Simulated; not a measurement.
SnO, one structure, two calculations

Cell: a measured structure from the Crystallography Open Database (COD), ions relaxed with PBE at fixed cell.

```cif
data_structure
_symmetry_space_group_name_H-M 'P 1'
_symmetry_Int_Tables_number 1
_cell_length_a 3.7986
_cell_length_b 3.7986
_cell_length_c 4.8408
_cell_angle_alpha 90.000
_cell_angle_beta 90.000
_cell_angle_gamma 90.000
_cell_volume 69.85
loop_
_atom_site_label
_atom_site_type_symbol
_atom_site_fract_x
_atom_site_fract_y
_atom_site_fract_z
_atom_site_occupancy
Sn1 Sn 0.50000 0.00000 0.24228 1
Sn2 Sn 0.00000 0.50000 0.75772 1
O3 O 0.00000 0.00000 0.00000 1
O4 O 0.50000 0.50000 0.00000 1
```

Atoms are numbered from 1 in the order listed; like atoms form one site, named after its first atom.

First run. All values are calculated (DFT, PBE, plane waves and PAW, scalar-relativistic, 420 eV cutoff, Γ-centred 12×12×10 k-points, Fermi–Dirac smearing 0.05 eV), not measured.

```tsv
site	atom	V_zz (10²¹ V/m²)	η
Sn	1	-17.72	0.00
O	3	0.68	0.00
```

Second run. The same atoms and settings, except that the functional is LDA.

Problem. Given the first result, estimate the second.

Solution. 

```
site  atom    V_zz     η  change of V_zz
  Sn     1  -17.20  0.00           +0.52
   O     3    0.66  0.00           -0.02
```

The largest change of V_zz is on Sn, from -17.72 to -17.20. In per cent, |V_zz| changes by -3 on Sn (all sites that start above 2).

With no gap above 0.1 eV, as in a metal, the gradients can converge slowly in k. Without spin–orbit coupling (the program notes it for Sn) the gradients can shift by some per cent, and by up to a factor of two, as the program warns. Semilocal functionals make gaps too small and can close them, so the real compound need not be a metal.
For the second run: The largest force is 0.6 eV/Å, so the atoms aren't at the calculated equilibrium and relaxing them would move these values.

Of two timed runs behind this (inputs of 4 atoms), the shorter took 9.9 s of wall time and the longer 28 s, on one thread of Intel Xeon 6975P-C (Granite Rapids). Launch command: `dft run input.yaml --threads 1 --pin off --max-ram 3072MiB --backend cpu --events-out ev --progress --plain --runs-dir out`. The hosts were shared, and the program was a development build.
